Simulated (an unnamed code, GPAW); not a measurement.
## A script for TiS$_{3}$ (GLLB-SC)

These are simulated results from GPAW 26.7.0, not measurements. The cell began as a measured structure and was relaxed with r2SCAN+rVV10 in plane waves (unnamed code). All runs are without spin polarisation.

The symmetry is P2_1/m (No. 11, monoclinic); conventional cell a = 4.996 Å, b = 3.403 Å, c = 8.817 Å, β = 97.4°, 18.58 Å³ an atom. Ti is surrounded by 8 S at 2.46–2.66 Å; S is surrounded by 1 S at 2.04 Å and 2 Ti at 2.48 Å; S is surrounded by 4 Ti at 2.46–2.66 Å; S is surrounded by 1 S at 2.04 Å and 2 Ti at 2.49 Å.

GLLB-SC is a model potential. Its fundamental gap is the Kohn-Sham gap plus a derivative discontinuity, which the script evaluates at the band edges among the listed k points. Its total energy isn't variational and serves nothing here.

The script, run.py:

```python
import json
from ase import Atoms
from gpaw import GPAW, PW, FermiDirac

atoms = Atoms(['Ti', 'Ti', 'S', 'S', 'S', 'S', 'S', 'S'],
              cell=[[4.996446, -0.0, 0.008175], [-0.0, 3.403085, 0.0], [-1.156584, 0.0, 8.74034]],
              scaled_positions=[[0.284527, 0.25, 0.152385], [0.715473, 0.75, 0.847615], [0.470662, 0.25, 0.677976], [0.529338, 0.75, 0.322024], [0.761858, 0.25, 0.050077], [0.238142, 0.75, 0.949923], [0.877258, 0.25, 0.674678], [0.122742, 0.75, 0.325322]],
              pbc=True)
calc = GPAW(mode=PW(400), xc='GLLBSC', kpts={'size': (4, 6, 2), 'gamma': True},
            occupations=FermiDirac(0.02), maxiter=100, legacy_gpaw=True, txt='gpaw.txt')
atoms.calc = calc
res = {'energy': atoms.get_potential_energy(force_consistent=True)}
res['electrons'] = calc.get_number_of_electrons()
res['k'] = calc.get_ibz_k_points().tolist()
res['levels'] = [calc.get_eigenvalues(kpt=i).tolist() for i in range(len(res['k']))]
points = [[0.0, 0.0, 0.0], [0.0, 0.5, 0.0], [0.0, 0.5, 0.5], [0.0, 0.0, 0.5], [-0.5, 0.0, 0.5], [-0.5, 0.5, 0.5], [-0.5, 0.5, 0.0], [-0.5, 0.0, 0.0]]
bands = calc.fixed_density(kpts=points, symmetry='off', nbands=round(res['electrons']) // 2 + 6, convergence={'bands': -2}, txt='bands.txt')
res['points'] = [bands.get_eigenvalues(kpt=i).tolist() for i in range(len(points))]
homo, lumo = bands.get_homo_lumo()
potential = calc.hamiltonian.xc.response.calculate_discontinuity_potential(homo, lumo)
res['discontinuity'] = bands.hamiltonian.xc.response.calculate_discontinuity(potential)
json.dump(res, open('results.json', 'w'))
print('free energy (eV):', round(res['energy'], 5))
```

Command: `python run.py`.

The log gpaw.txt, trimmed of paths, versions and times, then the last line on the terminal. An iter line gives the energy in eV and the logarithms of the changes of orbitals (plane waves alone) and density (c: converged):

```
___ ___ ___ _ _ _
 |   |   |_  | | | |

 | | | | | . | | | |

 |__ |  _|___|_____|  26.7.0
 |___|_|

Input parameters:
  kpts: {gamma: True,
         size: (4, 6, 2)}
  maxiter: 100
  mode: {ecut: 400.0,
         name: pw}
  occupations: {fixmagmom: False,
                name: fermi-dirac,
                width: 0.02}
  xc: GLLBSC

System changes: positions, numbers, cell, pbc, initial_charges, initial_magmoms

Initialize ...

species:
  Ti:
    name:    Titanium
    Z:       22.0
    valence: 12
    core:    10
    charge:  0.0  # [|e|]
    compensation charges:
      type: gauss
      rc: 0.38  # [Å]
      lmax: 2
    cutoffs:
      filter: 2.23  # [Å]
      core: 1.02  # [Å]
    projectors
    | kind |    occ | energy [eV] | rcut [Å] |

    |------|--------|-------------|----------|

    |   3s |  2.000 |     -63.580 |    1.270 |

    |   4s |  2.000 |      -5.548 |    1.270 |

    |   3p |  6.000 |     -39.642 |    1.058 |

    |   4p |  0.000 |      -2.267 |    1.058 |

    |   3d |  2.000 |      -4.692 |    1.058 |

    |    d |        |      22.520 |    1.058 |

    Using partial waves for Ti as LCAO basis

  S:
    name:    Sulfur
    Z:       16.0
    valence: 6
    core:    10
    charge:  0.0  # [|e|]
    compensation charges:
      type: gauss
      rc: 0.24  # [Å]
      lmax: 2
    cutoffs:
      filter: 1.77  # [Å]
      core: 1.66  # [Å]
    projectors
    | kind |    occ | energy [eV] | rcut [Å] |

    |------|--------|-------------|----------|

    |   3s |  2.000 |     -20.260 |    0.974 |

    |   3p |  4.000 |     -10.120 |    0.979 |

    |    s |        |       6.952 |    0.974 |

    |    p |        |      17.091 |    0.979 |

    |    d |        |       0.000 |    0.900 |

    Using partial waves for S as LCAO basis

Reference energy: -111433.109449  # eV

Spin-paired calculation

Convergence criteria:
 Maximum [total energy] change in last 3 cyles: 0.0005 eV / valence electron
 Maximum integral of absolute [dens]ity change: 0.0001 electrons / valence electron
 Maximum integral of absolute [eigenst]ate change: 4e-08 eV^2 / valence electron
 Maximum number of scf [iter]ations: 100
 (Square brackets indicate name in SCF output, whereas a 'c' in
 the SCF output indicates the quantity has converged.)

Symmetries present (total): 2

  ( 1  0  0)  (-1  0  0)
  ( 0  1  0)  ( 0 -1  0)
  ( 0  0  1)  ( 0  0 -1)

48 k-points: 4 x 6 x 2 Monkhorst-Pack grid + [1/8,1/12,1/4]
28 k-points in the irreducible part of the Brillouin zone
       k-points in crystal coordinates                weights
   0:     0.00000000    0.00000000    0.00000000          1/48
   1:     0.00000000    0.00000000    0.50000000          1/48
   2:     0.00000000    0.16666667    0.00000000          2/48
   3:     0.00000000    0.16666667    0.50000000          2/48
   4:     0.00000000    0.33333333    0.00000000          2/48
   5:     0.00000000    0.33333333    0.50000000          2/48
   6:     0.00000000    0.50000000    0.00000000          1/48
   7:     0.00000000    0.50000000    0.50000000          1/48
   8:     0.25000000   -0.33333333    0.00000000          2/48
   9:     0.25000000   -0.33333333    0.50000000          2/48
          ...
  27:     0.50000000    0.50000000    0.50000000          1/48

Wave functions: Plane wave expansion
  Cutoff energy: 400.000 eV
  Number of coefficients (min, max): 2680, 2720
  Pulay-stress correction: 0.000000 eV/Ang^3 (de/decut=0.000000)
  Using FFTW library
  ScaLapack parameters: grid=1x1, blocksize=None
  Wavefunction extrapolation:
    Improved wavefunction reuse through dual PAW basis

Occupation numbers: Fermi-Dirac:
  width: 0.0200  # eV

Eigensolver
   Davidson(niter=2)

Densities:
  Coarse grid: 24*16*42 grid
  Fine grid: 48*32*84 grid
  Total Charge: 0.000000

Density mixing:
  Method: separate
  Backend: msr1
  Linear mixing parameter: 0.05
  old densities: 10
  Width of damping distribution: 1.1
  Damping of long wavelength oscillations: 20

Hamiltonian:
  XC and Coulomb potentials evaluated on a 48*32*84 grid
  Using the GLLBSC Exchange-Correlation functional
  External potential:
    NoExternalPotential

XC parameters: GLLBSC functional being used consists of
  -----------------------------------------------------------------------
  | Weight | Module     | Description                                   |

  -----------------------------------------------------------------------
  |  1.000 | SCREENING  | GGA_X_PBE_SOL with 2 nearest neighbor stencil |

  |  1.000 | RESPONSE   | eps=0.0500 eV                                 |

  |  1.000 | XC         | GGA_C_PBE_SOL with 2 nearest neighbor stencil |

  -----------------------------------------------------------------------

Total number of cores used: 1

Number of atoms: 8
Number of atomic orbitals: 50
Number of bands in calculation: 40
Number of valence electrons: 60
Bands to converge: occupied

... initialized

Initializing position-dependent things.

Density initialized from atomic densities
Creating initial wave functions:
  40 bands from LCAO basis set
Positions:
   0 Ti     1.245378    0.850771    1.334223    ( 0.0000,  0.0000,  0.0000)
   1 Ti     2.594484    2.552314    7.414292    ( 0.0000,  0.0000,  0.0000)
   2 S      1.567501    0.850771    5.929588    ( 0.0000,  0.0000,  0.0000)
   3 S      2.272361    2.552314    2.818927    ( 0.0000,  0.0000,  0.0000)
   4 S      3.748664    0.850771    0.443918    ( 0.0000,  0.0000,  0.0000)
   5 S      0.091198    2.552314    8.304597    ( 0.0000,  0.0000,  0.0000)
   6 S      3.602850    0.850771    5.904087    ( 0.0000,  0.0000,  0.0000)
   7 S      0.237012    2.552314    2.844428    ( 0.0000,  0.0000,  0.0000)

Unit cell:
           periodic     x           y           z      points  spacing
  1. axis:    yes    4.996446   -0.000000    0.008175    24     0.2064
  2. axis:    yes   -0.000000    3.403085    0.000000    16     0.2127
  3. axis:    yes   -1.156584    0.000000    8.740340    42     0.2081

  Lengths:   4.996453   3.403085   8.816532
  Angles:   90.000000  97.444246  90.000000

Effective grid spacing dv^(1/3) = 0.2097

iter:   1   -54.412511
iter:   2   -53.438588   -0.65  -1.07
iter:   3   -56.672644   -0.32  -1.05
iter:   4   -51.839388   -0.06  -1.05
iter:   5   -50.005108   -0.70  -1.13
iter:   6   -49.726547   -1.94  -1.42
iter:   7   -49.652053   -1.08  -1.50
iter:   8   -48.916284   -1.64  -1.42
iter:   9   -49.046934   -2.25  -1.53
iter:  10   -48.910407   -2.43  -1.86
iter:  11   -48.925998   -3.01  -1.93
iter:  12   -48.914704c  -2.77  -1.84
iter:  13   -48.935944c  -3.24  -2.19
iter:  14   -48.925337c  -3.34  -2.34
iter:  15   -48.939901c  -3.48  -2.63
iter:  16   -48.946834c  -3.57  -2.98
iter:  17   -48.944377c  -4.39  -3.51
iter:  18   -48.940758c  -4.93  -3.51
iter:  19   -48.940966c  -5.64  -4.11c
iter:  20   -48.941464c  -6.05  -4.58c
iter:  21   -48.940958c  -6.67  -4.50c
iter:  22   -48.940774c  -6.93  -4.50c
iter:  23   -48.940770c  -7.61c -4.96c

Converged after 23 iterations.

Energy contributions relative to reference atoms: (reference = -111433.109449)

Kinetic:       +106.424948
Potential:     -105.830795
External:        +0.000000
XC:             -50.715110
Entropy (-ST):   -0.000000
Local:           +1.180187
SIC:             +0.000000
--------------------------
Free energy:    -48.940770
Extrapolated:   -48.940770

GLLBSC response reference energy: 5.29052 eV (from HOMO)

Showing only first 2 kpts
 Kpt  Band  Eigenvalues  Occupancy
  0    28      5.05924    2.00000
  0    29      5.29059    2.00000
  0    30      5.96516    0.00000
  0    31      6.28094    0.00000

  1    28      4.99576    2.00000
  1    29      5.26851    2.00000
  1    30      5.85098    0.00000
  1    31      6.42598    0.00000

Fermi level: 5.57362

Gap: 0.560 eV
Transition (v -> c):
  (s=0, k=0, n=29, [0.00, 0.00, 0.00]) -> (s=0, k=1, n=30, [0.00, 0.00, 0.50])
Direct/indirect transitions are different
Direct gap: 0.582 eV
Transition at: (s=0, k=1, n=29, [0.00, 0.00, 0.50])

free energy (eV): -48.94077
```

The gap in the log is over the mesh alone; results.json adds the listed points. GLLB-SC gives a gap of 0.76 eV (0.560 eV Kohn-Sham over the listed points plus 0.202 eV discontinuity). On the same cell, plane-wave PBE (unnamed code, 6×8×4 k points and the special points) gives a gap of 0.24 eV and r2SCAN a gap of 0.50 eV; on shared hosts these took about 29 and 56 core-seconds on the 8-atom cell. Semilocal gaps usually lie below measured ones.
